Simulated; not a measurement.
An input for the program (ZrS):

The input input.yaml:

```yaml
crystal:
  lattice: { a: 5.25, b: 5.25, c: 5.25, alpha: 90.0, beta: 90.0, gamma: 90.0 }
  space_group: 225
  reduce_to_primitive: true
  atoms:
    - { symbol: Zr, wyckoff: "4a", position: [0.0, 0.0, 0.0] }
    - { symbol: S, wyckoff: "4b", position: [0.5, 0.0, 0.0] }
hamiltonian:
  xc: { exchange: pbe, correlation: pbe, exx: { coeff: 0.25, omega: 0.3 } }
  pseudopotentials: { kind: paw }
kpoints:
  mp_grid: { grid: [5, 5, 5] }
scf:
  occupations: { method: tetrahedron }
output:
  forces: true
  stress: true
```

Potentials or basis: built-in PAW.

Run with:

```sh
$ dft run input.yaml --threads 1 --pin off --max-ram 2560MiB --backend cpu --events-out ev --progress --plain --runs-dir out
```

Question: What does the program do with it?

Answer: The run stopped without a result. It printed:

Output:

```text
Error: 2 input errors — fix all and re-run
```

Time and hardware: the HSE03 single point behind this (2 atoms in its input) lasted 0.02 s of wall time on one thread of Arm Neoverse V1. The host was shared with other jobs. The program was a development build.
